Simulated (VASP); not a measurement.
## Cs2NaYCl6 under changes of volume

One of the cells (31.587 Å³/atom); the others are scaled copies at fixed shape and fractional positions:

```
Cs Y Cl Na
1.0
     0.00000    5.40536    5.40536
     5.40536    0.00000    5.40536
     5.40536    5.40536    0.00000
Cs Y Cl Na
2 1 6 1
Direct
  0.75000 0.75000 0.75000
  0.25000 0.25000 0.25000
  0.00000 0.00000 0.00000
  0.75610 0.75610 0.24390
  0.24390 0.24390 0.75610
  0.75610 0.24390 0.75610
  0.24390 0.75610 0.75610
  0.24390 0.75610 0.24390
  0.75610 0.24390 0.24390
  0.50000 0.50000 0.50000
```

* Program: VASP 6.6.1
* Functional: PBE
* Potentials or basis: VASP PAW PBE potentials, release 64 (Cs_sv, Y_sv, Cl, Na_pv)
* Cutoff: 520 eV
* k mesh: 5 × 5 × 5
* Occupations: fermi-dirac, width 0.05 eV
* Spin: no spin polarisation

```csv
volume (Å³/atom),energy over the lowest point (meV/atom),pressure (GPa),gap on the mesh (eV),largest force (eV/Å)
29.109,27.13,3.1,5.22,0.398
29.729,?,?,?,?
30.348,8.62,1.6,5.16,0.157
31.587,0.68,0.4,5.09,0.050
32.206,0.00,-0.1,5.05,0.143
32.825,1.23,-0.6,5.01,0.229
```

Question: What does the run at 29.729 Å³/atom give?

Answer: Energy over the lowest point 16.41 meV/atom; pressure 2.3 GPa; gap on the mesh 5.19 eV; largest force 0.273 eV/Å.

Worked out: A Birch-Murnaghan fit of order 3 (a polynomial in V^(-2/3)) to the other rows has its minimum at 32.11 Å³/atom with B0 = V·E''(V) = 26 GPa and B' = 4.6 at fixed shape and positions, which overstates the stiffness. It gives 16.40 meV/atom at 29.729 Å³/atom, against the run's 16.41, and -dE/dV = 2.4 GPa, against 2.3. A straight line through the other rows of the gap, of slope -1.74 eV per unit of ln V (its deformation potential), gives 5.19 eV, against the run's 5.19.

Energies are extrapolated to zero smearing.

Caveats: spin-orbit coupling is left out, which moves the levels of the heavy elements; an odd mesh through Γ misses points on the zone boundary, where band edges often lie.

Time and hardware: 6 timed runs behind this (PBE equation of state; inputs of 10 atoms) took 2.5 to 3.5 min of wall time each (median 2.9 min), on one MPI rank of AMD EPYC 9R14 (Zen 4). Launch command: `mpirun -np 1 vasp_std > vasp.out`. The hosts were shared with other jobs, which can slow a run.
